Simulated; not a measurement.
SrN$_{2}$: levels along high-symmetry lines

```
CELL_PARAMETERS angstrom
-1.90595 1.90595 3.14130
1.90595 -1.90595 3.14130
1.90595 1.90595 -3.14130
ATOMIC_POSITIONS crystal
Sr 0.00000 0.00000 0.00000
N 0.40240 0.40240 0.00000
N 0.59760 0.59760 0.00000
```

Atom numbers follow the list: Sr1, N2, N3.

The geometry is COD entry 1534678, unchecked; take it as a test cell.

Computed with an electronic-structure code, DFT, PBEsol, all-electron LAPW, scalar-relativistic.

Numerical set-up: a Γ-centred 11×11×11 k mesh, Fermi–Dirac smearing of 0.01 eV, basis error target 0.5 meV/atom, no spin polarisation.

Points in fractions of the reciprocal vectors of this cell: Γ (0, 0, 0), X (0, 0, 0.5), P (0.25, 0.25, 0.25), N (0, 0.5, 0), M (0.5, 0.5, -0.5), S (0.342, 0.658, -0.342), S0 (-0.342, 0.342, 0.342). The path runs Γ–X–P–N–Γ–M–S–S0–Γ. Energies are in eV from the Fermi level; (×n) counts levels within 4 meV of each other, which need not be degenerate by symmetry.

Task: Is there a gap?

Result: none: bands cross the Fermi level, a metal.

Task: List the levels between -14 and 4.5 eV at the symmetry points.

Result: 
Γ: -9.99, -7.72, -6.51 (×2), -1.01 (×2), 1.93, 2.19
X: -10.06, -6.98, -6.69, -6.57, -2.70, 1.01
P: -10.64, -6.84 (×2), -5.94, -1.02 (×2)
N: -10.84, -7.69, -7.27, -5.97, -0.08, 0.60, 3.25
M: -10.23, -6.72 (×2), -6.12, 0.36, 1.32 (×2), 3.59
S: -10.25, -7.47, -7.11, -6.32, 0.35, 0.96, 2.21
S0: -10.25, -7.47, -7.11, -6.32, 0.35, 0.96, 2.21

The run behind this (3 atoms in its input) took 4.1 min of wall time on one thread of Intel Xeon Platinum 8259CL (Skylake/Cascade Lake), with a peak memory of 1.6 GiB. Command: `dft run input.yaml --threads 1 --pin off --max-ram 4096MiB --backend cpu --events-out ev --progress --plain --runs-dir out`. The host was shared, and the program was a development build.
